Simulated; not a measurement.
## YSb: the effect of functional

YSb:

```
Sb Y
1.0
     0.00000    3.13573    3.13573
     3.13573    0.00000    3.13573
     3.13573    3.13573    0.00000
Sb Y
1 1
Direct
  0.00000 0.00000 0.00000
  0.50000 0.50000 0.50000
```

The cell isn't the ideal one: volume scaled by 1.04.

Alike in all runs:

| Item | Value |
| --- | --- |
| Program | unnamed code |
| Task | single point |
| Potentials or basis | built-in PAW |
| k mesh | 8 × 8 × 8 |
| Occupations | fermi-dirac, width 0.05 eV |
| Spin | no spin polarisation |

| functional | cutoff | pressure (GPa) |
| --- | --- | --- |
| LDA | 420 eV (not typed: the program's choice for these potentials) | ? |
| PBEsol | 420 eV (not typed: the program's choice for these potentials) | -4.2 |
| r2SCAN | 500 eV (not typed: the program's choice for these potentials) | -1.8 |

Q: What does the run with functional LDA give?

A: Pressure -5.8 GPa.

Caveats: the PAW data sets come from PBE, with cores solved anew for the run's functional, which leaves a small shift of forces and pressure.

Cost: 3 timed runs behind this (inputs of 2 atoms) took 0.64 to 3.2 s of wall time each, on 1 to 2 threads of Intel Xeon 6975P-C (Granite Rapids) or Intel Xeon at 2.3 GHz. The hosts were shared, so the times are rough. The program was a development build.
